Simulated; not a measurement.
# WO3 — O-17 NMR of the central transition

Cell: a structure deposited in the COD, its atoms then relaxed with PBE in this cell.

Space group P4/nmm:1 (No. 129); a = 5.5580, c = 3.7450 Å.

| site | Wyckoff | site symmetry | x | y | z |
| --- | --- | --- | --- | --- | --- |
| W | 2c | 4mm | 0.5000 | 0.0000 | 0.9935 |
| O3 | 2c | 4mm | 0.5000 | 0.0000 | 0.4989 |
| O5 | 4d | ..2/m | 0.2500 | 0.7500 | 0.0000 |

One atom of each set is listed.

Level of theory: DFT, PBE, plane waves and PAW, scalar-relativistic, 420 eV cutoff, Γ-centred 6×6×8 k-points, Fermi–Dirac smearing 0.02 eV.

O-17 has I = 5/2 and Q = -25.58 mb (Pyykkö 2018); at 35.2 T its Larmor frequency is ν₀ = 203.3 MHz. Only the quadrupole interaction is simulated: positions count from each site's isotropic chemical shift, and J coupling is left out, as are shift anisotropy and dipolar coupling, which fast spinning averages.

Problem. Give C_Q, η, the quadrupolar product P_Q = |C_Q|(1 + η²/3)^½, the second-order isotropic shift and the breadth of the pattern (fast magic-angle spinning) for each O site.

Solution. 

```csv
site,first shell,C_Q (MHz),η,P_Q (MHz),δ_QIS (ppm),breadth (kHz)
O3,"2 W at 1.85–1.89 Å, angle 180°",-1.16,0.00,1.16,-0.196,0.0853
O5,"2 W at 1.97 Å, angle 180°",-2.91,0.24,2.94,-1.26,0.580
```

δ_QIS = −(ν_Q²/30ν₀²)[I(I+1) − 3/4](1 + η²/3) × 10⁶ ppm with ν_Q = 3|C_Q|/[2I(2I−1)]; it falls as 1/B₀² in ppm, and the breadth as 1/B₀ in kHz.

An axis of threefold or higher order runs through O3, so V_zz lies along it and η is zero. At O5 V_zz points along the line of its two bonds (within 2°).

At this cell the PBE pressure is -6 GPa (principal stresses up to 15 GPa in size), so it isn't the equilibrium cell of PBE. The entry's cell may itself be off. Without spin–orbit coupling the gradients at and beside W can be off by some per cent, at some sites by more. With a gap of 0.5 eV on this mesh, the gradients can still move by some per cent as the k-mesh gets denser. The database positions were far from equilibrium, so the relaxed structure may not be the compound's real one.

The run behind this (8 atoms in its input) took 27 s of wall time on one thread of Intel Xeon 6975P-C (Granite Rapids), with a peak memory of 0.59 GiB. Command: `dft run input.yaml --threads 1 --pin off --max-ram 3072MiB --backend cpu --events-out ev --progress --plain --runs-dir out`. The host was shared with other jobs. The program was a development build.
